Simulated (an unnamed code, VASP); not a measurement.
# One calculation of InAs, two programs

Contents of INCAR:

```
SYSTEM = InAs
  ALGO = Normal
  EDIFF = 1E-7
  ENCUT = 520
  GGA = PS
  ISIF = 2
  ISMEAR = -1
  LASPH = .True.
  LCHARG = .False.
  LREAL = .False.
  LWAVE = .False.
  NBANDS = 26
  NELM = 100
  PREC = Accurate
  SIGMA = 0.05
```

File KPOINTS:

```
k-points
0
Gamma
  7 7 4
  0 0 0
```

The input POSCAR:

```
InAs
1.0
    4.2233872557      0.0000000000      0.0000000000
   -2.1116936279      3.6575606535      0.0000000000
    0.0000000000      0.0000000000      6.9440758818
In As
2 2
Direct
    0.3333333333      0.6666666667      0.0005881400
    0.6666666667      0.3333333333      0.5005881400
    0.3333333333      0.6666666667      0.3749118600
    0.6666666667      0.3333333333      0.8749118600
```

File input.yaml:

```yaml
crystal:
  lattice:
    - [4.2233872557, 0.0, 0.0]
    - [-2.1116936279, 3.6575606535, 0.0]
    - [0.0, 0.0, 6.9440758818]
  atoms:
    - { symbol: In, position: [0.3333333333, 0.6666666667, 0.00058814] }
    - { symbol: In, position: [0.6666666667, 0.3333333333, 0.50058814] }
    - { symbol: As, position: [0.3333333333, 0.6666666667, 0.37491186] }
    - { symbol: As, position: [0.6666666667, 0.3333333333, 0.87491186] }
hamiltonian:
  xc: pbesol
  pseudopotentials: { kind: paw }
kpoints:
  mp_grid: { grid: [7, 7, 4] }
scf:
  occupations: { method: fermi_dirac, width: 0.05 }
output:
  forces: true
  stress: true
  eigenvalues: true
  write_density: true
  write_potential: true
  elf: true
  volumetric_format: npy
```

Change from the starting cell: volume scaled by 0.94.

Alike in both runs: task single point; functional PBEsol; k mesh 7 × 7 × 4; occupations fermi-dirac, width 0.05 eV; no spin polarisation.

|  | VASP | unnamed code |
| --- | --- | --- |
| version | VASP 6.6.1 | unnamed code |
| potentials or method | VASP PAW PBE potentials, release 64 (In_d, As) | unnamed-code PAW |
| plane-wave cutoff (eV) | 520 | 420 |
| valence electrons in the cell | 36 | 56 |

```csv
,VASP,unnamed code,unnamed code less VASP
gap on the k mesh at the Fermi level (eV),none,none,-
pressure (GPa),3.2,3.1,-0.11
largest component of the traceless stress (GPa),0.06,0.06,+0.001
rms of the force components (eV/Å),0.011,0.011,-0.0005
```

Atom by atom the forces differ by 0.001 eV/Å (rms over components). A gap of «none» marks a metal or a gap that the smearing closes. The two sets of potentials don't hold the same shells in valence.

Caveats: the PAW data sets were made with another functional, which shifts forces and pressure a little (VASP); the PAW data sets come from PBE, with cores solved anew for the run's functional, which leaves a small shift of forces and pressure (unnamed code).

Time and hardware:

- unnamed code: 9.1 s of wall time on 1 thread of an Intel Xeon at 2.3 GHz, started by `dft run input.yaml --threads 1 --pin off --max-ram 3584MiB --backend cpu --events-out ev --progress --plain --runs-dir out`.

Each run was timed once on a shared host, so it is rough. A run may also have computed things that aren't shown. The unnamed code was a development build. These times show the scale of the cost.
